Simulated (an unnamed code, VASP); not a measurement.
Two plane-wave programs on ZrB

```
Zr B
1.0
     0.00000    2.32500    2.32500
     2.32500    0.00000    2.32500
     2.32500    2.32500    0.00000
Zr B
1 1
Cartesian
  0.0000 0.0000 0.0000
  2.5415 2.5415 2.5415
```

Change from the starting cell: all B atoms moved +0.375 Å, as atom 2 along Cartesian [1 1 1].

Alike in both runs: task single point; functional PBE; k mesh 18 × 18 × 18; occupations gaussian, width 0.15 eV; no spin polarisation.

|  | VASP | unnamed code |
| --- | --- | --- |
| version | VASP 6.6.1 | unnamed code |
| potentials or method | VASP PAW PBE potentials, release 64 (Zr_sv, B) | scalar-relativistic, plane waves, PAW |
| plane-wave cutoff (eV) | 520 | 420 |
| valence electrons in the cell | 15 | 15 |

|  | VASP | unnamed code | unnamed code less VASP |
| --- | --- | --- | --- |
| gap on the k mesh at the Fermi level (eV) | none | none | - |
| rms of the force components (eV/Å) | 2.262 | 2.257 | -0.0050 |

Atom by atom the forces differ by 0.005 eV/Å (rms over components). A gap of «none» marks a metal or a gap that the smearing closes.

Caveats: forces of over 1 eV/Å show positions far from the minimum, so gaps and moduli don't describe the material at rest.

Time and hardware:

- unnamed code: 7.6 s of wall time on 1 thread (processor not recorded), started by `dft run input.yaml --threads 1 --pin off --max-ram 1228MiB --backend cpu --events-out ev --progress --plain --runs-dir out`.

Each run was timed once on a shared host, so it is rough. A run may also have computed things that aren't shown. The unnamed code was a development build.
